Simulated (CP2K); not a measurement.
# C: equation of state with LDA

**What was measured.**

From “Equation of state of cubic boron nitride at high pressures and temperatures”, 2007, arxiv:cond-mat/0702656, for a bulk crystal of C: bulk modulus 444.8 ± 0.8 GPa.

Crystal: C.

```
C
1.0
     2.52207    0.00000    0.00000
     1.26103    2.18417    0.00000
     1.26103    0.72806    2.05926
C
2
Direct
  0.75000 0.75000 0.75000
  0.50000 0.50000 0.50000
```

This isn't the form of C at room conditions, which is graphite.

```
Program                             : CP2K 2026.2
Task                                : equation of state
Functional                          : LDA
Potentials or basis                 : GTH_POTENTIALS C GTH-PADE-q4; TZVP-MOLOPT-PBE-GTH basis
Density cutoff                      : 6123 eV
k mesh                              : 13 × 13 × 13
Occupations                         : fermi-dirac, width 0.1 eV
Spin                                : no spin polarisation
SCF solver                          : diagonalisation with k points
Quickstep method                    : GPW
EPS_DEFAULT                         : 1.0E-9
EPS_SCF                             : 1.0E-6
MAX_SCF                             : 100
SCF_GUESS                           : ATOMIC
k points reduced by the point group : yes
Mesh centred on Gamma               : yes
CHOLESKY                            : OFF
EPS_EIGVAL                          : 1.0E-7
MIXING METHOD                       : BROYDEN_MIXING
MIXING ALPHA                        : 0.4
NBUFFER                             : 8
NGRIDS                              : 4
Basis sets                          : C TZVP-MOLOPT-PBE-GTH-q4
Potentials                          : C GTH-PADE-q4 of GTH_POTENTIALS
ADDED_MOS                           : [10]
REL_CUTOFF (Ry)                     : 60 Ry
MIXING BETA (1/bohr)                : 1.5 1/bohr
CUTOFF of the grids                 : 450 Ry
```

```yaml
Equilibrium_volume: 5.53 Å³/atom
Bulk_modulus: 462 GPa
Pressure_derivative_of_the_bulk_modulus: 3.7
```

Energy against volume, from the lowest point:
```csv
volume (Å³/atom),energy (meV/atom)
5.332,10.70
5.445,1.75
5.558,0.00
5.672,4.82
5.785,15.58
5.899,31.78
6.012,52.88
```

All runs of the series together: 4.4 min on 1 thread of Arm Neoverse V2, on a shared host.

Measured bulk modulus of C: 444.8 GPa (quoted in “Equation of state of cubic boron nitride at high pressures and temperatures”, 2007, arxiv:cond-mat/0702656). This calculation gives 462 GPa (+3.8 %). 3 values of this kind are on record (442 to 444.8 GPa); this one was drawn at random among those near their median, those with a stated uncertainty first. The fit is for a static lattice scaled at fixed shape and fixed fractional positions.

Caveat: the basis of atomic orbitals isn't converged, which shifts pressures, moduli and gaps.
